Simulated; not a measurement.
## YbAg, settings compared

Run with:

```bash
dft run input.yaml --threads 1 --pin off --max-ram 2560MiB --backend cpu --events-out ev --progress --plain --runs-dir out
```

The input file (plane waves):

```yaml
crystal:
  lattice:
    - [3.64334614, 0.0, 0.0]
    - [0.0, 7.28669228, 0.0]
    - [0.0, 0.0, 3.64334614]
  atoms:
    - { symbol: Ag, position: [0.0, 0.0, 0.0] }
    - { symbol: Ag, position: [0.0, 0.5, 0.0] }
    - { symbol: Yb, position: [0.5, 0.25, 0.5] }
    - { symbol: Yb, position: [0.5, 0.75, 0.5] }
  symmetry: { tolerance: 0.0003 }
kpoints:
  mp_grid: { grid: [5, 3, 5], shift: [0, 0, 0] }
magnetization:
  spin_polarized: false
scf:
  occupations: { method: fermi_dirac, width: 0.1338 }
hamiltonian:
  pseudopotentials: { kind: paw }
  xc: pbesol
basis:
  ecutwfc: 420
output:
  forces: true
  stress: true
  eigenvalues: true
  write_density: true
  write_potential: true
  elf: true
  volumetric_format: npy
```

Origin of the cell: a database entry, scaled a little.

Output of this run (shortened):

```
band count auto-derived: 53 (N_el = 86.0; filled up to band 43; 52 by the electrons, moments and atoms)
Pseudopotentials: kind: paw
Pseudopotential: Ag, paw, valence charge 19, recommended cutoff 420 eV (normal), Ag.paw
Pseudopotential: Yb, paw, valence charge 24, recommended cutoff 420 eV (normal), Yb.paw
Functional definition: PBEsol
  exchange = pbesol_x
  correlation = pbesol_c
Crystal: 4 atoms, lattice volume = 96.723 Å³
Basis set: ecut = 420 eV, 1865 PW (Γ), exchange–correlation on 50×100×50 points (8 copies of the dense FFT grid, shifted against one another)
Bands: 53, of which v1, the nominal top of the filled ones, is band 43 counted from 1 (42 counted from 0)
Symmetry: 32 space group operations
Space group: Pm-3m (ITA 221), of the structure as read, at distance tolerance 1.4e-3 Å
k-points: 12 of 75
[… 5 lines left out …]
Initial density: superposition of atomic densities (neutral atoms: chi_scale 0, normalization atom), corrected by the library's trained network
Functional: x = pbesol(κ = 0.804, μ = 0.123457), c = pbesol(β = 0.046)
SCF iter   1: F=—  HF=-42398.959759 eV  Δρ=3.02e-2  dr2=7.88e-1
SCF iter   2: F=—  HF=-42398.918987 eV  Δρ=1.50e-2  dr2=2.04e-1  defer=1
SCF iter   3: F=—  HF=-42398.906368 eV  Δρ=3.52e-3  dr2=1.45e-2  defer=1
SCF iter   4: F=—  HF=-42398.905130 eV  Δρ=5.13e-4  dr2=4.21e-4  defer=1
SCF iter   5: F=—  HF=-42398.905296 eV  Δρ=3.79e-4  dr2=6.86e-5  defer=1
SCF iter   6: F=—  HF=-42398.905195 eV  Δρ=1.15e-4  dr2=1.16e-5  defer=1
SCF iter   7: F=—  HF=-42398.905210 eV  Δρ=2.50e-5  dr2=4.53e-7  defer=1
SCF iter   8: F=—  HF=-42398.905208 eV  Δρ=1.96e-5  dr2=2.75e-7
SCF iter   9: F=-42398.905208 eV  HF=-42398.905208 eV  Δρ=8.39e-6  dr2=6.11e-8
SCF 1 converged in 9 iterations: F = -42398.905208 eV  dr2 = 6.11e-8
SCF converged after 9 iterations
Free energy (F): -42398.905208 eV
Harris-Foulkes:  -42398.905208 eV  (|F-HF|=9.09e-8)
Internal energy: -42398.446794 eV  (E = F + TS)
E sigma→0 (E₀):  -42398.676001 eV
Entropy (-TS):   -0.458413 eV (-114.603 meV/atom)
Fermi energy:    13.986964 eV
--- Per-component energies (eV) ---
  E_band       = -453.388690
  E_kinetic    = 1768.636454
  E_local      = -16382.582132  (includes V_loc(G=0)·N_el)
  E_nonlocal   = 1258.774864
  E_hartree    = 7179.296965
  E_xc         = -694.015357
  E_vxc        = -877.515871  (∫ρ·V_xc dr)
  E_paw        = -22133.462364  (= ΣΔE_a)
  E_vpaw       = -579.267768  (= ΣTr[D̂ρ^β])
  E_aug_tail   = 0.000569  (compensation charges beyond the density's cutoff)
  E_ewald      = -13397.999659
  E_core_change = 2.903866  (= ΣΔE_core)
  E_smearing   = -0.458413  (= −TS)
  Σ components = -42398.905208   (vs F -42398.905208, Δ=0.00e0)
--- Forces (eV/Å), atoms counted from 1 ---
  atom   1  Ag     0.000000     0.000000    -0.000000
  atom   2  Ag    -0.000000     0.000000    -0.000000
  atom   3  Yb     0.000000     0.000000     0.000000
  atom   4  Yb     0.000000     0.000000     0.000000
  max |Σ_I F_I| component: 0.0 eV/Å
--- Stress (GPa, compression-positive) ---
       -2.110767      -0.000000       0.000000
        0.000000      -2.951250       0.000000
        0.000000      -0.000000      -2.110767
  P = ⅓ Tr σ = -2.3909 GPa (-23.909 kbar)
```

The same input was run again with these changes:

1. `hamiltonian.dispersion` default → d4
2. `kpoints.mp_grid.shift` [0, 0, 0] → [0.5, 0.5, 0.5]; `scf.convergence.dr2_threshold` default → 1.0e-05
3. `kpoints.mp_grid.grid` [5, 3, 5] → [6, 4, 6]; `scf.lower_state_search` default → "off"; `basis.ecutwfc` 420 → "700 eV"
4. `total_charge` default → 4; `scf.max_iter` default → 50

| run | end | SCF iterations | P (GPa) | max force component (eV/Å) | moment (μB) | ΔE(σ→0) (meV/atom) |
| --- | --- | --- | --- | --- | --- | --- |
| base | converged | 9 | -2.39 | 0.000 | – | 0 |
| 1 | converged | 9 | -3.72 | 0.000 | – | – |
| 2 | converged | 6 | -2.82 | 0.000 | – | -25.39 |
| 3 | converged | 10 | -2.43 | 0.000 | – | -12.16 |
| 4 | converged | 14 | – | 0.000 | – | – |

Energies are compared only where functional, datasets, charge and starting cell are the same.

Not properties of the system: run 2 (too coarse or loose: `scf.convergence.dr2_threshold` = 1.0e-05), run 4 (a charge that the system can't hold).

Caveats of the base run: f shells without a U or exact exchange are poorly placed; no spin polarisation, so a magnetic state may lie lower; no spin-orbit coupling, though heavy elements are present; the k mesh is coarse if the cell is a metal.

Run 2: the SCF threshold is loose for forces.
Run 4: charged cell with a uniform background, whose pressure depends on convention.

Time of the base run: 7.2 s on 1 thread of Arm Neoverse V1 (shared host), peak memory 0.38 GiB, from the program's own first density.
